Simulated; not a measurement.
## PbS: the effect of functional

The system is PbS.

```
Pb S
1.0
     2.07995   -5.99130    0.00000
     2.07995    5.99130    0.00000
     0.00000    0.00000    4.27932
Pb S
2 2
Direct
  0.13056 0.86944 0.25000
  0.86944 0.13056 0.75000
  0.35480 0.64520 0.25000
  0.64520 0.35480 0.75000
```

Measurements of this composition are mostly on another form, of space group No. 225.

Alike in all runs:

| Property | Result |
| --- | --- |
| Program | unnamed code |
| Task | band structure |
| Potentials or basis | all-electron LAPW, scalar-relativistic |
| Cutoff | 202 eV (chosen from the basis error) |
| Basis error allowed | 0.002 eV/atom |
| k mesh | 7 × 7 × 6 |
| Occupations | fermi-dirac, width 0.05 eV |
| Spin | no spin polarisation |

```csv
functional,gap on the mesh (eV),pressure (GPa),largest force (eV/Å)
PBE,1.25,1.1,0.10
LDA,1.11,-3.5,0.11
PBEsol,1.16,-1.9,0.03
r2SCAN,?,?,?
```

**Question.** What does the run with functional r2SCAN give?

**Answer.** gap on the mesh 1.53 eV; pressure 0.0 GPa; largest force 0.04 eV/Å.

Caveats: spin-orbit coupling is left out, which as a rule narrows the gap of such compounds by several tenths of an eV.

Wall times with 4 atoms in the input: PBEsol band structure, 30 s; LDA band structure, 31 s; PBE band structure, 34 s; r2SCAN band structure, 39 s. They ran on 2 threads of AMD EPYC 7R13 (Zen 3). This isn't a like-for-like benchmark. The hosts were shared with other jobs. The program was a development build.
